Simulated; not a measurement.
Geometry optimisation: input, command and trajectory.

```yaml
crystal:
  lattice:
    - [4.2760953726, 4.2760953726, 0.0]
    - [-4.2760953726, 4.2760953726, 0.0]
    - [0.0, 0.0, 8.3499714567]
  atoms:
    - { symbol: Rb, position: [0.0, 0.5, 0.75] }
    - { symbol: Rb, position: [0.5, 0.0, 0.75] }
    - { symbol: Rb, position: [0.5, 0.0, 0.25] }
    - { symbol: Rb, position: [0.0, 0.5, 0.25] }
    - { symbol: Te, position: [0.0, 0.0, 0.0] }
    - { symbol: Te, position: [0.5, 0.5, 0.5] }
basis:
  ecutwfc: 420
kpoints:
  mp_grid: { grid: [6, 6, 4] }
hamiltonian:
  xc: pbesol
scf:
  occupations: { method: gaussian, width: 0.02 }
output:
  forces: true
  stress: true
  eigenvalues: true
relax:
  adjacent_minimum: "off"
  f_tol: 0.008
  max_steps: 40
  cell: { stress_tol: 0.015, fix: [a, b, gamma] }
```

```bash
dft run input.yaml --threads 1 --pin off --max-ram 1331MiB --backend cpu --events-out ev --progress --plain --runs-dir out
```

These are results of DFT PBEsol, scalar-relativistic, plane waves, PAW, not measurements.

Of 4 frames 3 are shown, positions in Å and forces in eV/Å; the SCF threshold varies from step to step. Steps run on the plane waves of an earlier cell, with a Pulay correction in the pressure. The basis is chosen afresh for the last frame, the zero of the energies, and at times for earlier ones too; energy and pressure step there, also at an unchanged geometry.

```xyz
6
Lattice="4.2761 4.2761 0.0000 -4.2761 4.2761 0.0000 0.0000 0.0000 8.3500" Properties=species:S:1:pos:R:3:forces:R:3 pbc="T T T" step=1 free_energy_over_end_meV_per_atom=0.01 pressure_GPa=-0.23
Rb   -2.1380    2.1380    6.2625    0.0000    0.0000    0.0000
Rb    2.1380    2.1380    6.2625    0.0000    0.0000    0.0000
Rb    2.1380    2.1380    2.0875    0.0000    0.0000    0.0000
Rb   -2.1380    2.1380    2.0875    0.0000    0.0000    0.0000
Te    0.0000    0.0000    0.0000    0.0000    0.0000    0.0000
Te    0.0000    4.2761    4.1750    0.0000    0.0000    0.0000
6
Lattice="4.2761 4.2761 0.0000 -4.2761 4.2761 0.0000 0.0000 0.0000 8.3458" Properties=species:S:1:pos:R:3:forces:R:3 pbc="T T T" step=2 free_energy_over_end_meV_per_atom=0.00 pressure_GPa=-0.22
Rb   -2.1380    2.1380    6.2594    0.0000    0.0000    0.0000
Rb    2.1380    2.1380    6.2594    0.0000    0.0000    0.0000
Rb    2.1380    2.1380    2.0865    0.0000    0.0000    0.0000
Rb   -2.1380    2.1380    2.0865    0.0000    0.0000    0.0000
Te    0.0000    0.0000    0.0000    0.0000    0.0000    0.0000
Te    0.0000    4.2761    4.1729    0.0000    0.0000    0.0000
6
Lattice="4.2761 4.2761 0.0000 -4.2761 4.2761 0.0000 0.0000 0.0000 8.3373" Properties=species:S:1:pos:R:3:forces:R:3 pbc="T T T" step=4 free_energy_over_end_meV_per_atom=0.00 pressure_GPa=-0.21
Rb   -2.1380    2.1380    6.2530    0.0000    0.0000    0.0000
Rb    2.1380    2.1380    6.2530    0.0000    0.0000    0.0000
Rb    2.1380    2.1380    2.0843    0.0000    0.0000    0.0000
Rb   -2.1380    2.1380    2.0843    0.0000    0.0000    0.0000
Te    0.0000    0.0000    0.0000    0.0000    0.0000    0.0000
Te    0.0000    4.2761    4.1686    0.0000    0.0000    0.0000
```

Timing: the PBEsol cell relaxation behind this (6 atoms in its input) took 32 s of wall time on one thread (processor not recorded). The program was a development build.
